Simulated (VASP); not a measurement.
**ErP under changes of volume**

One of the cells (21.537 Å³/atom); the others are scaled copies at fixed shape and fractional positions:

```
CELL_PARAMETERS angstrom
0.00000 2.78223 2.78223
2.78223 0.00000 2.78223
2.78223 2.78223 0.00000
ATOMIC_POSITIONS crystal
Er 0.00000 0.00000 0.00000
P 0.50000 0.50000 0.50000
```

The cell is a database's computed one.

```yaml
Program: VASP 6.6.1
Functional: PBE
Potentials_or_basis: VASP PAW PBE potentials, release 64 (Er, P)
Cutoff: 520 eV
k_mesh: 8 × 8 × 8
Occupations: fermi-dirac, width 0.05 eV
Spin: collinear spin, ferromagnetic start
Starting_moments: "[3.0, 0.0] μB"
```

| volume (Å³/atom) | energy over the lowest point (meV/atom) | pressure (GPa) |
| --- | --- | --- |
| 20.658 | ? | ? |
| 21.097 | 23.04 | 5.4 |
| 21.537 | 10.85 | 3.5 |
| 22.416 | 0.00 | 0.5 |
| 22.855 | 0.67 | -0.9 |

**Question.** What does the run at 20.658 Å³/atom give?

**Answer.** Energy over the lowest point 40.29 meV/atom; pressure 7.2 GPa.

Worked out: A Birch-Murnaghan fit of order 2 (a polynomial in V^(-2/3)) to the other rows has its minimum at 22.56 Å³/atom with B0 = V·E''(V) = 70 GPa. It gives 40.46 meV/atom at 20.658 Å³/atom, against the run's 40.29, and -dE/dV = 7.4 GPa, against 7.2.

Energies are extrapolated to zero smearing.

Caveats: the magnetic or orbital state may not be the lowest; without U or exact exchange the f levels are misplaced, which can close gaps and shift moments and volumes.

Cost: 5 timed runs behind this (PBE equation of state; inputs of 2 atoms) took 6.9 to 11 min of wall time each (median 7.8 min), on one MPI rank of Intel Xeon Platinum 8375C (Ice Lake). Launch command: `mpirun -np 1 vasp_std > vasp.out`. The hosts were shared, so the times are rough.
